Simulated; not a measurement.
Li3BrO:

```
Br O Li
1.0
     4.05600    0.00000    0.00000
     0.00000    4.05600    0.00000
     0.00000    0.00000    4.05600
Br O Li
1 1 3
Direct
  0.50000 0.50000 0.50000
  0.00000 0.00000 0.00000
  0.00000 0.00000 0.50000
  0.00000 0.50000 0.00000
  0.50000 0.00000 0.00000
```

```yaml
Program: an electronic-structure code
Task: single point
Functional: PBE
Potentials_or_basis: built-in PAW
Cutoff: "420 eV (not typed: the program's choice for these potentials)"
k_mesh: 7 × 7 × 7
Occupations: fermi-dirac, width 0.05 eV
Spin: no spin polarisation
```

On this cell: pressure -2.3 GPa; largest force zero by symmetry; band gap on the k mesh 4.11 eV, indirect (least direct gap 4.47 eV).

The same run follows on a disturbed copy (atoms moved at random, drawn with an rms of 0.05 Å):

```xyz
5
Lattice="4.0560 0.0000 0.0000 0.0000 4.0560 0.0000 0.0000 0.0000 4.0560" Properties=species:S:1:pos:R:3 pbc="T T T"
Br    2.0576    2.0274    1.9956
O     0.0198   -0.0493   -0.0482
Li   -0.0524    0.0223    2.0458
Li    0.0149    2.0059   -0.0084
Li    2.0490   -0.0094   -0.0024
```

**Question.** What changes?

**Answer.** The energy moves by +3.4 meV/atom; pressure -2.2 GPa; largest force 0.309 eV/Å; band gap on the k mesh 4.10 eV, indirect (least direct gap 4.46 eV).

Forces in eV/Å, atoms in the order of the input:
```
Br  -0.021 -0.093 -0.022
O   -0.058  0.234  0.193
Li   0.124 -0.105 -0.124
Li   0.024  0.022 -0.019
Li  -0.069 -0.058 -0.028
```

Stress tensor (GPa, compression positive):
```
-2.26  0.03  0.00
 0.03 -2.26 -0.01
 0.00 -0.01 -2.05
```

Caveats: odd divisions of the mesh miss points on the zone boundary, where band edges often lie, so the gap on the mesh can be too wide.

A k mesh can miss the band edges.

Time and hardware: of two timed runs behind this (PBE single point; inputs of 5 atoms), the shorter took 1.4 s of wall time and the longer 7.5 s, on 2 threads of Intel Xeon at 2.7 GHz. Launch command: `dft run input.yaml --threads 2 --pin off --max-ram 5120MiB --backend cpu --events-out ev --progress --plain --runs-dir out`. The hosts were shared, and the program was a development build.
